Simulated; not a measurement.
# GdTe (Fm-3m): free moments

Theory: DFT, PBE, all-electron LAPW, scalar-relativistic.

Command: `dft run input.yaml --threads 1 --pin off --max-ram 3072MiB --backend cpu --events-out ev --progress --plain --runs-dir out`

```yaml
crystal:
  lattice:
    - [0.0, 3.1129287316, 3.1129287316]
    - [3.1129287316, 0.0, 3.1129287316]
    - [3.1129287316, 3.1129287316, 0.0]
  atoms:
    - { symbol: Gd, position: [0.0, 0.0, 0.0], spin: 7.0 }
    - { symbol: Te, position: [0.5, 0.5, 0.5] }
magnetization:
  spin_polarized: true
kpoints:
  mp_grid: { grid: [11, 11, 11] }
scf:
  occupations: { method: fermi_dirac, width: 0.03 }
hamiltonian:
  xc: pbe
  pseudopotentials: { kind: all_electron, lapw: { basis_error: 0.001 } }
output:
  forces: true
  stress: true
  eigenvalues: false
  populations: true
```

Output:

```
settings of this run that can trade accuracy for cost: output.eigenvalues: false. Do not mix this run's numbers with those of runs without the same settings; the input reference describes each key
Gd: projections on atomic orbitals take those of the free atom 1s2 2s2 2p6 3s2 3p6 3d10 4s2 4p6 4d10 4f7 5s2 5p6 5d1 6s2, of charge +0.00 (hamiltonian.pseudopotentials.projection_atoms)
Te: projections on atomic orbitals take those of the free atom 1s2 2s2 2p6 3s2 3p6 3d10 4s2 4p6 4d10 5s2 5p4, of charge +0.00 (hamiltonian.pseudopotentials.projection_atoms)
LAPW: plane waves up to 7.317 Å⁻¹, error target 1.0e-3 eV per atom; small_component_spin mean_spin; Te in spheres of 1.506 Å, 24 of its electrons in bands, Dirac shells []; Gd in spheres of 1.607 Å, 34 of its electrons in bands, Dirac shells [] (how accurate: hamiltonian.pseudopotentials.lapw.basis_error, Limitations)
Engine: dft
Pseudopotentials: kind: all_electron
Pseudopotential: Gd, LAPW, valence charge 34, lapw/all_electron/scalar/gaussian/Gd, Koelling and Harmon's equation, gaussian nucleus
Pseudopotential: Te, LAPW, valence charge 24, lapw/all_electron/scalar/gaussian/Te, Koelling and Harmon's equation, gaussian nucleus
Functional definition: PBE
  parameter kappa = 0.804
  parameter beta = 0.06672455060314922
  exchange = pbe_x(kappa = kappa, mu = beta*pi^2/3)
  correlation = pbe_c(beta = beta)
Crystal: 2 atoms, lattice volume = 60.331 Å³
Basis set: ecut = 203.99560760706987 eV, 411 PW (Γ), exchange–correlation at level 2
Bands: 39, of which v1, the nominal top of the filled ones, is band 29 counted from 1 (28 counted from 0)
Symmetry: 48 space group operations
Space group: Fm-3m (ITA 225), of the structure as read, at distance tolerance 3.9e-5 Å
Magnetic group: BNS 225.116 (UNI 1618), of the structure as read, at distance tolerance 3.9e-5 Å
k-points: 56 of 1331
Non-local potential: Gd, projectors of the file, none
Non-local potential: Te, projectors of the file, none
Initial density: superposition of atomic densities (chi_scale 0.1, normalization cell, long waves kept (reshape's long-wave potential 0.00 eV rms))
Starting moments: Σ|m| = 7 μB on 1 of 2 sites
Initial wavefunctions: plane waves of lowest kinetic energy (no species holds an atomic orbital)
Functional: x = pbe(κ = 0.804, μ = 0.2195149727645171), c = pbe(β = 0.06672455060314922)
iter 1 solved again at ethr=2.07e-4 eV; its pass at ethr=1.00e-1 eV (dr2=1.20e-1 eV) is discarded
SCF iter   1: F=—  HF=-491580.162742 eV  |F-HF|=—  |Δ(HF+E_count)|=         —  Δρ=6.12e-3 (↑4.02e-3 ↓6.12e-3)  dr2=1.20e-1  dr2_m=1.44e-3  M=7.098 μB ∫|m|=7.152 μB  β_m=0.30  ethr=2.07e-4  ⟨swp⟩=3.0  Hψ=27143  notcnv=0
Mixer restart at iter 1: flushing history
preconditioner: auto → Kerker (q_TF=auto, 2.710 Å⁻¹)  [metal: Δε(μ)=0.007 eV  Ē_g=7.467 eV  σ=0.030 eV  W_gap=0.06  n_scr=14 (ndim 8)  ℏωp=19.1 eV  f_vac=0.006  D(μ)=1.60/eV (n_scr^D=14)]
spin=Collinear: Kerker preconditioning applied to the charge; magnetization (m = ρ↑ − ρ↓) channel mixes plain (no charge-response kernel on spin).
[...]
the basis was enlarged: its passes take 543.9 KiB over the memory plan, 2 of 2 planned eigensolver slots
[...]
SCF iter   9: F=—  HF=-491580.497606 eV  |F-HF|=—  |Δ(HF+E_count)|=   5.02e-5  Δρ=6.74e-5 (↑5.97e-5 ↓6.74e-5)  dr2=1.28e-5  dr2_m=9.20e-7  M=6.761 μB ∫|m|=6.878 μB  β_m=0.89  ethr=8.03e-8  ⟨swp⟩=2.9  Hψ=13076  notcnv=0
SCF iter  10: F=—  HF=-491580.497644 eV  |F-HF|=—  |Δ(HF+E_count)|=   3.82e-5  Δρ=1.54e-5 (↑1.34e-5 ↓1.54e-5)  dr2=1.07e-6  dr2_m=3.84e-9  M=6.755 μB ∫|m|=6.874 μB  β_m=0.94  ethr=2.20e-8  ⟨swp⟩=3.0  Hψ=13247  notcnv=0
SCF iter  11: F=—  HF=-491580.497644 eV  |F-HF|=—  |Δ(HF+E_count)|=   3.59e-8  Δρ=6.71e-6 (↑5.39e-6 ↓6.71e-6)  dr2=8.22e-8  dr2_m=8.22e-9  M=6.754 μB ∫|m|=6.873 μB  β_m=0.97  ethr=1.85e-9  ⟨swp⟩=2.0  Hψ=12759  notcnv=0
SCF iter  12: F=—  HF=-491580.497644 eV  |F-HF|=—  |Δ(HF+E_count)|=   6.29e-8  Δρ=2.69e-6 (↑2.69e-6 ↓2.59e-6)  dr2=9.01e-9  dr2_m=2.68e-9  M=6.754 μB ∫|m|=6.873 μB  β_m=0.99  ethr=1.42e-10  ⟨swp⟩=3.0  Hψ=12955  notcnv=0
SCF iter  13: F=-491580.497644 eV  HF=-491580.497644 eV  |F-HF|=1.59e-8  |Δ(HF+E_count)|=   2.25e-8  Δρ=1.49e-6 (↑1.11e-6 ↓1.49e-6)  dr2=1.52e-9  dr2_m=7.57e-10  M=6.755 μB ∫|m|=6.874 μB  ethr=1.55e-11  ⟨swp⟩=3.0  Hψ=13383  notcnv=0
SCF 1 converged in 13 iterations: F = -491580.497644 eV  dr2 = 1.52e-9
SCF converged after 13 iterations
Magnetization: 6.7546 μB (32.3773 up, 25.6227 down)
Absolute magnetization: 6.8737 μB (∫|ρ↑−ρ↓|)
Spin contamination: 0.0883 ħ² per cell (⟨S²⟩ above its minimum at these occupations)
Per-site moments (μB) at R_I (Å): [(6.794418715650149, 1.6066837596201504), (-0.040703121133514486, 1.506244925593597)]
Free energy (F): -491580.497644 eV
Harris-Foulkes:  -491580.497644 eV  (|F-HF|=1.59e-8)
Internal energy: -491580.489057 eV  (E = F + TS)
E sigma→0 (E₀):  -491580.493351 eV
Entropy (-TS):   -0.008587 eV (-4.293 meV/atom)
Fermi energy:    15.120451 eV
--- Per-component energies (eV) ---
  E_band       = -3802.466872
  E_kinetic    = 528629.253375
  E_xc         = -11599.159047
  E_electrostatic = -1008610.583385  (all electrons and nuclei)
  E_smearing   = -0.008587  (= −TS)
  E_closure    = 0.000000  (closes the sum)
  E_atoms      = -491560.414601  (free atoms, spherical and without spin; not in F)
  Σ components = -491580.497644   (vs F -491580.497644, Δ=0.00e0)
  Basis errors (estimates in eV, not in F): energy 4.0e-4 per atom: plane waves 3.1e-4 (1.7e-4 summed), levels above the bands 2.7e-81, relativity 1.5e-7, radial functions 9.0e-5, core shells 9.9e-8; eigenvalues (radial functions only) 1.6e-6; not estimated: angular momenta, meshes, grids; target (lapw.basis_error) 1.0e-3; muffin-tin radii Te 1.506 Å, Gd 1.607 Å
--- Forces (eV/Å), atoms counted from 1 ---
  atom   1  Gd     0.00000000    -0.00000000     0.00000000
  atom   2  Te     0.00000000    -0.00000000    -0.00000000
  max |Σ_I F_I| component: 3.35e-30 eV/Å
--- Stress (GPa, compression-positive) ---
        0.898691       0.000000       0.000000
        0.000000       0.898691      -0.000000
        0.000000      -0.000000       0.898691
  P = ⅓ Tr σ = 0.8987 GPa (8.987 kbar)
--- Löwdin populations: 2 sites ---
  site symbol       q [e]    m [muB]
     0     Gd     63.8242     6.8255
     1     Te     52.0950    -0.0519
  spilling = 0.000697 (of n_electrons = 116.000000)
settings of this run that can trade accuracy for cost: output.eigenvalues: false. Do not mix this run's numbers with those of runs without the same settings; the input reference describes each key
```

populations.tsv:

```
# site	symbol	l	j	q_up	q_dn
# orbitals = lowdin
# n_electrons = 116.000000
# spilling = 0.000697
# projection_atom_Gd: 1s2 2s2 2p6 3s2 3p6 3d10 4s2 4p6 4d10 4f7 5s2 5p6 5d1 6s2
# projection_atom_Te: 1s2 2s2 2p6 3s2 3p6 3d10 4s2 4p6 4d10 5s2 5p4
0	Gd	0_1S	-	1.000000	1.000000
0	Gd	0_2S	-	0.999996	0.999996
0	Gd	0_3S	-	0.999952	0.999951
0	Gd	0_4S	-	0.999463	0.999472
0	Gd	0_5S	-	0.989953	0.992235
0	Gd	0_6S	-	0.228752	0.218768
0	Gd	1_2P	-	3.000000	3.000000
0	Gd	1_3P	-	2.999999	2.999999
0	Gd	1_4P	-	2.999973	2.999975
0	Gd	1_5P	-	2.995811	2.991169
0	Gd	2_3D	-	4.999999	4.999998
0	Gd	2_4D	-	4.999980	4.999942
0	Gd	2_5D	-	1.118204	1.009942
0	Gd	3_4F	-	6.992754	0.287894
1	Te	0_1S	-	0.999999	0.999999
1	Te	0_2S	-	0.999961	0.999960
1	Te	0_3S	-	0.999426	0.999420
1	Te	0_4S	-	0.992912	0.992836
1	Te	0_5S	-	0.819717	0.823056
1	Te	1_2P	-	3.000000	3.000000
1	Te	1_3P	-	2.999975	2.999974
1	Te	1_4P	-	2.997693	2.997632
1	Te	1_5P	-	2.213769	2.262624
1	Te	2_3D	-	4.999999	4.999999
1	Te	2_4D	-	4.998076	4.997965
```

Site moments (μB): Gd1 6.79, Te2 -0.04. Cell moment 6.75 μB.

The magnetic group in the log treats spin as a scalar label, without spin–orbit coupling.

Without U a semilocal functional puts the f levels too near the Fermi level, which can change moments and the order of magnetic states; site and cell moments are spin moments. Spin–orbit coupling is left out although heavy atoms are present. With open f shells a run can end in a state that isn't the lowest. None of this fixes the real material's magnetic order: only patterns that fit the cell were computed, at zero temperature, with a functional that can overstate moments.

It took 61 s on 1 thread of Arm Neoverse V1, on a shared host, peak memory 0.58 GiB.
